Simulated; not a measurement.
Computed with DFT PBE, scalar-relativistic, plane waves, PAW. All cells share a 420 eV cutoff and Γ-centred k meshes spaced about 0.3 Å⁻¹ or finer (0.25 for metals, 2π included). No spin polarisation.

These are static total energies at zero pressure.

Two relaxed structures of Sc3InB:

1.

```cif
data_structure
_symmetry_space_group_name_H-M 'P6/mmm'
_symmetry_Int_Tables_number 191
_cell_length_a 6.1689
_cell_length_b 6.1689
_cell_length_c 6.2209
_cell_angle_alpha 90.000
_cell_angle_beta 90.000
_cell_angle_gamma 120.000
_cell_volume 205.03
loop_
_atom_site_label
_atom_site_type_symbol
_atom_site_symmetry_multiplicity
_atom_site_Wyckoff_symbol
_atom_site_fract_x
_atom_site_fract_y
_atom_site_fract_z
_atom_site_occupancy
Sc1 Sc 6 i 0.50000 0.50000 0.75136 1
In1 In 1 b 0.00000 0.00000 0.50000 1
In2 In 1 a 0.00000 0.00000 0.00000 1
B1 B 2 d 0.66667 0.33333 0.50000 1
```

2.

```cif
data_structure
_symmetry_space_group_name_H-M 'Pm-3m'
_symmetry_Int_Tables_number 221
_cell_length_a 4.6884
_cell_length_b 4.6884
_cell_length_c 4.6884
_cell_angle_alpha 90.000
_cell_angle_beta 90.000
_cell_angle_gamma 90.000
_cell_volume 103.06
loop_
_atom_site_label
_atom_site_type_symbol
_atom_site_symmetry_multiplicity
_atom_site_Wyckoff_symbol
_atom_site_fract_x
_atom_site_fract_y
_atom_site_fract_z
_atom_site_occupancy
Sc1 Sc 3 c 0.00000 0.50000 0.50000 1
In1 In 1 a 0.00000 0.00000 0.00000 1
B1 B 1 b 0.50000 0.50000 0.50000 1
```

Question: Which would you expect to be lower, and how large is the difference?

Answer: Cell 2 is lower, by 246 meV/atom. Cell 1 has space group P6/mmm (No. 191), 20.5 Å³/atom and no gap on its mesh; cell 2 has the antiperovskite type, space group Pm-3m (No. 221), 20.6 Å³/atom and no gap. In cell 1, around Sc lie 2 B at 2.37 Å, 6 Sc at 3.08–3.13 Å and 4 In at 3.45–3.46 Å; around In on its first site lie 2 In at 3.11 Å, 12 Sc at 3.46 Å and 6 B at 3.56 Å; B is surrounded by 6 Sc at 2.37 Å, 3 B at 3.56 Å and 3 In at 3.56 Å; 1 more site not described. In cell 2, Sc has 2 B at 2.34 Å, 4 In at 3.32 Å and 8 Sc at 3.32 Å; around In lie 12 Sc at 3.32 Å; around B lie 6 Sc at 2.34 Å. Both come from trial cells of a structure search. Cell 2 has the structure into which a cell as deposited in COD relaxes.

Trial moments fell under 0.15 μB along the way in P6/mmm and Pm-3m; another start might hold them. With atoms moved at random, cell 2 came back. Cell 1 had no clear such test and can be a saddle point.

Wall time of the runs, where recorded: PBE single point (2 runs, 5 to 10 atoms), 19 to 62 s each on one thread; PBE cell relaxation (4 runs, 5 to 10 atoms), 58 s to 4.5 min each on one thread; PBE phonon run, 6.9 min on 3 threads. They ran on Intel Xeon at 2.5 GHz (Skylake/Cascade Lake). Launch command of the longest: `dft run input.yaml --threads 3 --pin off --max-ram 7680MiB --backend cpu --events-out ev --progress --plain --runs-dir out`. The times give a sense of scale, and aren't a controlled comparison. The hosts were shared, so the times are rough. The program was a development build.
